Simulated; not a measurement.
# Symmetry broken, then relaxed in TiAl$_{2}$

The calculation used DFT PBEsol, scalar-relativistic, plane waves, PAW. The runs took a 420 eV cutoff, a Γ-centred 10×10×8 mesh and Gaussian smearing (0.15 eV). No spin polarisation. Energies are free energies at this smearing, counted from the undisturbed cell; pressure is positive in compression.

Reference structure (relaxed at this level; it needn't be the usual structure):

```
CELL_PARAMETERS angstrom
1.95033 -6.02628 0.00000
1.95033 6.02628 0.00000
0.00000 0.00000 3.97242
ATOMIC_POSITIONS crystal
Ti 0.65622 0.34378 0.00000
Ti 0.34378 0.65622 0.00000
Al 0.00000 0.00000 0.00000
Al 0.82710 0.17290 0.50000
Al 0.17290 0.82710 0.50000
Al 0.50000 0.50000 0.50000
```

The atoms are displaced (Å, in the unstrained cell):

| atom | ux | uy | uz |
| --- | --- | --- | --- |
| Ti1 | -0.047 | -0.120 | 0.043 |
| Ti2 | 0.095 | 0.104 | 0.087 |
| Al3 | 0.111 | -0.013 | -0.052 |
| Al4 | -0.197 | -0.011 | -0.032 |
| Al5 | 0.063 | -0.029 | -0.008 |
| Al6 | -0.025 | 0.069 | -0.039 |

The cell is strained by (0.0472, -0.0181, 0.0021, -0.1575, -0.0019, 0.0710) (xx, yy, zz, yz, xz, xy; engineering shear). The atoms are then relaxed in that fixed cell.

**Question.** How much of the energy do the atoms recover?

**Answer.** The disturbance cost 283.0 meV/atom, and 180.3 meV/atom remain in the strained cell. The final space group reads P-1 (tolerance 0.05 Å).

Final structure:

```
CELL_PARAMETERS angstrom
1.82842 -5.84802 0.47259
2.25620 5.98647 -0.47632
-0.00381 -0.31275 3.98095
ATOMIC_POSITIONS crystal
Ti 0.66351 0.34963 0.99699
Ti 0.33649 0.65036 0.00302
Al 0.00001 0.00001 0.00001
Al 0.82700 0.17023 0.50143
Al 0.17299 0.82977 0.49854
Al 0.50000 0.50000 0.50001
```

The relaxation, step by step (energy from the first step):

```csv
step,ΔE (meV/atom),largest force component (eV/Å),pressure (GPa)
1,0.0,2.011,n/a
2,-95.1,0.547,n/a
3,-102.6,0.051,n/a
4,-102.7,0.004,n/a
5,-102.7,0.004,n/a
```

Frames along the relaxation (Å, eV/Å):

```xyz
6
Lattice="1.828 -5.848 0.473 2.256 5.986 -0.476 -0.004 -0.313 3.981" Properties=species:S:1:pos:R:3:forces:R:3 pbc="T T T" step=1
Ti    1.921   -1.902    0.199    0.976    0.852   -0.030
Ti    2.213    2.017   -0.072   -1.443   -1.550   -1.673
Al    0.116   -0.005   -0.051   -0.661    0.315    0.180
Al    1.694   -3.973    2.268    2.011   -0.665    0.471
Al    2.245    3.758    1.673   -1.188    1.308    0.724
Al    2.017   -0.017    1.945    0.305   -0.260    0.328
6
Lattice="1.828 -5.848 0.473 2.256 5.986 -0.476 -0.004 -0.313 3.981" Properties=species:S:1:pos:R:3:forces:R:3 pbc="T T T" step=2
Ti    2.049   -1.759    0.145   -0.294   -0.311   -0.245
Ti    2.077    1.897   -0.135   -0.151    0.313    0.085
Al    0.012    0.004   -0.002    0.061   -0.090   -0.008
Al    1.822   -3.956    2.271    0.547   -0.067    0.313
Al    2.189    3.776    1.678   -0.080    0.207   -0.008
Al    2.055   -0.085    2.005   -0.083   -0.051   -0.137
6
Lattice="1.828 -5.848 0.473 2.256 5.986 -0.476 -0.004 -0.313 3.981" Properties=species:S:1:pos:R:3:forces:R:3 pbc="T T T" step=3
Ti    1.996   -1.787    0.135    0.047    0.008    0.001
Ti    2.089    1.926   -0.138   -0.051   -0.009   -0.002
Al    0.000    0.000    0.000   -0.001    0.000    0.000
Al    1.894   -3.977    2.311    0.013    0.010   -0.028
Al    2.186    3.803    1.666   -0.006   -0.010    0.031
Al    2.041   -0.087    1.989   -0.002    0.000   -0.002
6
Lattice="1.828 -5.848 0.473 2.256 5.986 -0.476 -0.004 -0.313 3.981" Properties=species:S:1:pos:R:3:forces:R:3 pbc="T T T" step=4
Ti    2.002   -1.786    0.135    0.002    0.000    0.000
Ti    2.083    1.925   -0.139   -0.002    0.000    0.000
Al    0.000    0.000    0.000    0.000    0.000    0.000
Al    1.894   -3.974    2.306    0.002    0.004    0.000
Al    2.187    3.800    1.671   -0.002   -0.004    0.001
Al    2.040   -0.087    1.989    0.000    0.000    0.000
6
Lattice="1.828 -5.848 0.473 2.256 5.986 -0.476 -0.004 -0.313 3.981" Properties=species:S:1:pos:R:3:forces:R:3 pbc="T T T" step=5
Ti    2.002   -1.786    0.135    0.002    0.000    0.000
Ti    2.083    1.925   -0.139   -0.002    0.000    0.000
Al    0.000    0.000    0.000    0.000    0.000    0.000
Al    1.894   -3.974    2.306    0.002    0.004    0.000
Al    2.187    3.800    1.671   -0.002   -0.004    0.001
Al    2.040   -0.087    1.989    0.000    0.000    0.000
```

Cost: 3 runs of about 11 core-minutes in all, on Arm Neoverse V1 (shared hosts).